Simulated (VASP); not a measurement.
# TaS2 (P6_3/mmc) in VASP: band structure with PBE+D3(BJ)

Aim: the band structure of TaS2 with PBE+D3(BJ).

Program: VASP 6.6.1. These are calculated values, not measurements. Logs are shortened: lines on timing, memory, paths and dates and some standing lists are left out, and cuts for length are marked.

### 1 Starting point

The structure is hexagonal, space group P6_3/mmc (No. 194). The conventional cell has a = 3.299 Å, b = 3.299 Å, c = 11.722 Å, α = 90.00°, β = 90.00°, γ = 120.00°. Ta (site symmetry -6m2) has 6 S at 2.47 Å as nearest neighbours. S (site symmetry 3m) is surrounded by 3 Ta at 2.47 Å.

### 2 Band structure, PBE+D3(BJ)

The input, INCAR:

```
PREC = Accurate
ENCUT = 520
EDIFF = 1E-6
ISMEAR = 0
SIGMA = 0.03
LREAL = F
LASPH = T
NELM = 80
ALGO = Normal
ISIF = 2
LWAVE = F
LCHARG = F
LMAXMIX = 4
GGA = PE
IVDW = 12
NBANDS = 32
ICORELEVEL = 1
KPAR = 2
```

The input, KPOINTS:

```
Automatic mesh
0
Gamma
  9 9 3
```

The input, POSCAR:

```
TaS2                                    
1.0
    3.2991080570     -0.0000000000     -0.0000000000
   -1.6495540286      2.8571113891      0.0000000000
    0.0000000000      0.0000000000     11.7224055143
  Ta              S             
     2     4
Direct
     1.0000000000000000    0.0000000000000000    0.2500000000000000
     0.0000000000000000    1.0000000000000000    0.7500000000000000
     0.3333333300000021    0.6666666699999979    0.1163253912162647
     0.6666666699999979    0.3333333300000021    0.6163253912162647
     0.3333333300000021    0.6666666699999979    0.3836746087837353
     0.6666666699999979    0.3333333300000021    0.8836746087837353
```

The input, KPOINTS_OPT:

```
explicit points
186
Reciprocal
 0.0000000000  0.0000000000  0.0000000000 1
 0.0263157895  0.0000000000  0.0000000000 1
 0.0526315789  0.0000000000  0.0000000000 1
 0.0789473684  0.0000000000  0.0000000000 1
 0.1052631579  0.0000000000  0.0000000000 1
 0.1315789474  0.0000000000  0.0000000000 1
[... 178 lines left out ...]
 0.5000000000  0.0000000000  0.5000000000 1
 0.5000000000  0.0000000000  0.0000000000 1
```

Potentials or basis: VASP PAW PBE potentials, release 64 (Ta_pv, S).

Command:

```bash
$ cat potpaw_PBE.64/Ta_pv/POTCAR potpaw_PBE.64/S/POTCAR > POTCAR
$ mpirun -np 2 vasp_std > vasp.out
```

OUTCAR:

```text
PREC = Accurate
   ENCUT = 520
   EDIFF = 1E-6
   ISMEAR = 0
   LREAL = F
   LASPH = T
   NELM = 80
   ISIF = 2
   GGA = PE
   IVDW = 12
 IVDW          = 12

 ion  position               nearest neighbor table
   1  0.000  0.000  0.250-   3 2.47   5 2.47   3 2.47   5 2.47   3 2.47   5 2.47
   2  0.000  0.000  0.750-   4 2.47   6 2.47   4 2.47   6 2.47   4 2.47   6 2.47
   3  0.333  0.667  0.116-   1 2.47   1 2.47   1 2.47
   4  0.667  0.333  0.616-   2 2.47   2 2.47   2 2.47
   5  0.333  0.667  0.384-   1 2.47   1 2.47   1 2.47
   6  0.667  0.333  0.884-   2 2.47   2 2.47   2 2.47

  LATTYP: Found a hexagonal cell.
 ALAT       =     3.2991080570
 C/A-ratio  =     3.5532044758

  Lattice vectors:

 A1 = (   3.2991080570,   0.0000000000,   0.0000000000)
 A2 = (  -1.6495540286,   2.8571113891,   0.0000000000)
 A3 = (   0.0000000000,   0.0000000000,  11.7224055143)

Analysis of symmetry for initial positions (statically):
=====================================================================
 Subroutine PRICEL returns:
 Original cell was already a primitive cell.

 Routine SETGRP: Setting up the symmetry group for a
 hexagonal supercell.

 Subroutine GETGRP returns: Found 24 space group operations
 (whereof 12 operations were pure point group operations)
 out of a pool of 24 trial point group operations.

The static configuration has the point symmetry D_3d.
 The point group associated with its full space group is D_6h.

Analysis of symmetry for dynamics (positions and initial velocities):
=====================================================================
 Subroutine PRICEL returns:
 Original cell was already a primitive cell.

 Routine SETGRP: Setting up the symmetry group for a
 hexagonal supercell.

 Subroutine GETGRP returns: Found 24 space group operations
 (whereof 12 operations were pure point group operations)
 out of a pool of 24 trial point group operations.

The dynamic configuration has the point symmetry D_3d.
 The point group associated with its full space group is D_6h.

 Subroutine INISYM returns: Found 24 space group operations
 (whereof 12 operations are pure point group operations),
 and found     1 'primitive' translations

----------------------------------------------------------------------------------------

                                     Primitive cell

[... 111 lines left out ...]
   EFERMI =   0.00;   METHOD = LEGACY
   ISMEAR =     0;   SIGMA  =   0.03  broadening in eV -4-tet -1-fermi 0-gaus
   EFERMI_NEDOS =   21; number of points for ismear=-14 and -15
   IALGO  =     38    algorithm
   IMIX   =      4    mixing-type and parameters
     AMIX     =   0.40;   BMIX     =  1.00
     AMIX_MAG =   1.60;   BMIX_MAG =  1.00
  volume/ion in A,a.u.               =      18.42       124.28
  Fermi-wavevector in a.u.,A,eV,Ry     =   1.222402  2.310004 20.330723  1.494266
  Thomas-Fermi vector in A             =   2.357550
   LORBIT       =      0    0 simple, 1 ext, 2 COOP (PROOUT), +10 PAW based schemes
   GGA     = PE    functional components
   LHFCALC =     F    Hartree Fock is set to
   AEXX    =    0.0000 exact exchange contribution
   IVDW    =    12    specifies the selected vdW correction
   LEPSILON=     F    determine dielectric tensor
   LRPA    =     F    only Hartree local field effects (RPA)
 non-spin polarized calculation
 Gauss-broadening in eV      SIGMA  =   0.03
  energy-cutoff  :      520.00
  volume of cell :      110.49
 maximum number of plane-waves:      3000
 NGX is ok and might be reduce to    28
   NGX = 13   NGY = 13   NGZ = 43

 number of electron      46.0000006 magnetization

 Free energy of the ion-electron system (eV)
  ---------------------------------------------------
  ext. energy  EPLUGINS =         0.00000000
  ---------------------------------------------------
  free energy    TOTEN  =       -46.27182436 eV

  energy without entropy =      -46.26851565  energy(sigma->0) =      -46.27017000

 the core state eigenenergies are
   1-  1s -67332.8909  2s -11558.6495  2p -10125.8270  3s  -2640.1736  3p  -2214.2158
       3d  -1717.9510  4s   -530.2193  4p   -390.5353  4d   -211.9248  4f    -14.5545
       5s    -62.7239
   2-  1s -67332.8909  2s -11558.6495  2p -10125.8270  3s  -2640.1736  3p  -2214.2158
       3d  -1717.9510  4s   -530.2193  4p   -390.5353  4d   -211.9248  4f    -14.5545
       5s    -62.7239
   3-  1s  -2393.8217  2s   -199.9286  2p   -144.6982
   4-  1s  -2393.8217  2s   -199.9286  2p   -144.6982
   5-  1s  -2393.8217  2s   -199.9286  2p   -144.6982
   6-  1s  -2393.8217  2s   -199.9286  2p   -144.6982

 E-fermi :   5.2164     XC(G=0): -10.7759

 val. band max:        5.2150542036   @ k =   0.3333   0.1111   0.0000
 cond. band min:       5.2267658163   @ k =   0.2222   0.2222   0.3333
 fundamental gap:      0.0117116127
 Fermi energy:         5.2164349117

 k-point     1 :       0.0000    0.0000    0.0000
  band No.  band energies     occupation
      1     -29.2186      2.00000
      2     -29.2183      2.00000
      3     -29.0937      2.00000
      4     -29.0937      2.00000
      5     -29.0936      2.00000
      6     -29.0936      2.00000
[... 829 lines left out ...]
     31      11.2646      0.00000
     32      11.2862      0.00000

------------------------ aborting loop because EDIFF is reached ----------------------------------------

 Edisp (eV)   -2.56000

 E8    (eV) :    -1.0940

  FORCE on cell =-STRESS in cart. coord.  units (eV):
  Direction    XX          YY          ZZ          XY          YZ          ZX
  --------------------------------------------------------------------------------------
  -------------------------------------------------------------------------------------
  Total      -0.02466    -0.02466    -0.00437     0.00000     0.00000    -0.00000
  in kB      -0.35763    -0.35763    -0.06339     0.00000     0.00000    -0.00000
  external pressure =       -0.26 kB  Pullay stress =        0.00 kB

 VOLUME and BASIS-vectors are now :
 -----------------------------------------------------------------------------
  energy-cutoff  :      520.00
  volume of cell :      110.49
      direct lattice vectors                 reciprocal lattice vectors
     3.299108057  0.000000000  0.000000000     0.303112230  0.175001927  0.000000000
    -1.649554029  2.857111389  0.000000000     0.000000000  0.350003855  0.000000000
     0.000000000  0.000000000 11.722405514     0.000000000  0.000000000  0.085306723

 POSITION                                       TOTAL-FORCE (eV/Angst)
 -----------------------------------------------------------------------------------
      0.00000      0.00000      2.93060         0.000000     -0.000000     -0.000000
      0.00000      0.00000      8.79180        -0.000000     -0.000000      0.000000
     -0.00000      1.90474      1.36361         0.000000     -0.000000     -0.004005
      1.64955      0.95237      7.22482        -0.000000      0.000000     -0.004005
     -0.00000      1.90474      4.49759         0.000000     -0.000000      0.004005
      1.64955      0.95237     10.35879        -0.000000      0.000000      0.004005
 -----------------------------------------------------------------------------------
    total drift:                               -0.000000     -0.000000      0.000000

  FREE ENERGIE OF THE ION-ELECTRON SYSTEM (eV)
  ---------------------------------------------------
  free  energy   TOTEN  =       -48.8318266362 eV

  energy  without entropy=      -48.8285179253  energy(sigma->0) =      -48.83017228
```

OSZICAR:

```text
N       E                     dE             d eps       ncg     rms          rms(c)
DAV:   1     0.351571154216E+03    0.35157E+03   -0.23286E+04  1576   0.136E+03
DAV:   2    -0.291922876159E+02   -0.38076E+03   -0.36700E+03  1888   0.342E+02
DAV:   3    -0.488208223030E+02   -0.19629E+02   -0.19281E+02  1952   0.729E+01
DAV:   4    -0.492131494242E+02   -0.39233E+00   -0.39056E+00  1912   0.110E+01
DAV:   5    -0.492223425737E+02   -0.91931E-02   -0.91843E-02  1888   0.166E+00    0.283E+01
DAV:   6    -0.465322523996E+02    0.26901E+01   -0.77567E+00  1776   0.162E+01    0.149E+01
DAV:   7    -0.463462431222E+02    0.18601E+00   -0.20253E+00  1752   0.671E+00    0.514E+00
DAV:   8    -0.462765995057E+02    0.69644E-01   -0.32692E-01  1864   0.348E+00    0.160E+00
DAV:   9    -0.462743515583E+02    0.22479E-02   -0.27957E-02  1920   0.860E-01    0.882E-01
DAV:  10    -0.462721584850E+02    0.21931E-02   -0.24828E-02  1856   0.828E-01    0.202E-01
[... 66 further cycles ...]
DAV:   9    -0.851444044513E+04   -0.36413E-06     1288
       N       E                     dE             ncg
DAV:   1     0.118702798104E+05   -0.28703E+05     1176
DAV:   2     0.516292779680E+04   -0.67074E+04     1424
DAV:   3     0.483570244957E+04   -0.32723E+03     1504
DAV:   4     0.483007634315E+04   -0.56261E+01     1512
DAV:   5     0.482998037113E+04   -0.95972E-01     1448
DAV:   6     0.482997734663E+04   -0.30245E-02     1544
DAV:   7     0.482997726487E+04   -0.81763E-04     1472
DAV:   8     0.482997726152E+04   -0.33485E-05     1256
DAV:   9     0.482997726129E+04   -0.23140E-06     1016
```

It took 1.8 min on 2 MPI ranks of Intel Xeon 6975P-C (Granite Rapids), shared host; peak memory 0.32 GiB.

Results:

```
Free energy                : -48.8318 eV
Pressure                   : 0.0 GPa
Largest force              : 0.004 eV/Å
Band gap along the path    : none (metal or under the smearing width)
Dispersion energy per atom : -0.427 eV
```

Forces in eV/Å, atoms in the order of the input:
```
Ta   0.000  0.000  0.000
Ta   0.000  0.000  0.000
S    0.000  0.000 -0.004
S    0.000  0.000 -0.004
S    0.000  0.000  0.004
S    0.000  0.000  0.004
```

Levels at the corners of the path, in eV from the Fermi level:
```
point  band 20  band 21  band 22  band 23  band 24  band 25
    Γ    -1.24    -1.24     0.03     0.57     1.77     3.16
    M    -1.45    -1.05    -0.83    -0.49    -0.11     3.75
    M    -1.45    -1.05    -0.83    -0.49    -0.11     3.75
    K    -2.43    -1.98    -1.98     0.74     0.74     2.50
    K    -2.43    -1.98    -1.98     0.74     0.74     2.50
    Γ    -1.24    -1.24     0.03     0.57     1.77     3.16
    Γ    -1.24    -1.24     0.03     0.57     1.77     3.16
    A    -1.27    -1.27    -1.27     1.46     1.46     3.19
    A    -1.27    -1.27    -1.27     1.46     1.46     3.19
    L    -1.77    -1.24    -1.24    -0.18    -0.18     3.78
    L    -1.77    -1.24    -1.24    -0.18    -0.18     3.78
    H    -2.80    -1.90    -1.90     0.78     0.78     2.53
    H    -2.80    -1.90    -1.90     0.78     0.78     2.53
    A    -1.27    -1.27    -1.27     1.46     1.46     3.19
    L    -1.77    -1.24    -1.24    -0.18    -0.18     3.78
    M    -1.45    -1.05    -0.83    -0.49    -0.11     3.75
    K    -2.43    -1.98    -1.98     0.74     0.74     2.50
    H    -2.80    -1.90    -1.90     0.78     0.78     2.53
```

Core levels (eV, on the scale of the bands):
```csv
atom,levels
1 Ta,"1s -67332.9, 2s -11558.6, 2p -10125.8, 3s -2640.2, 3p -2214.2, 3d -1718.0, 4s -530.2, 4p -390.5, 4d -211.9, 4f -14.6, 5s -62.7"
2 Ta,"1s -67332.9, 2s -11558.6, 2p -10125.8, 3s -2640.2, 3p -2214.2, 3d -1718.0, 4s -530.2, 4p -390.5, 4d -211.9, 4f -14.6, 5s -62.7"
3 S,"1s -2393.8, 2s -199.9, 2p -144.7"
4 S,"1s -2393.8, 2s -199.9, 2p -144.7"
5 S,"1s -2393.8, 2s -199.9, 2p -144.7"
6 S,"1s -2393.8, 2s -199.9, 2p -144.7"
```

Caveat: spin-orbit coupling is left out, which moves the levels of the heavy elements; pairwise dispersion overbinds metals, which lowers pressure and volume.
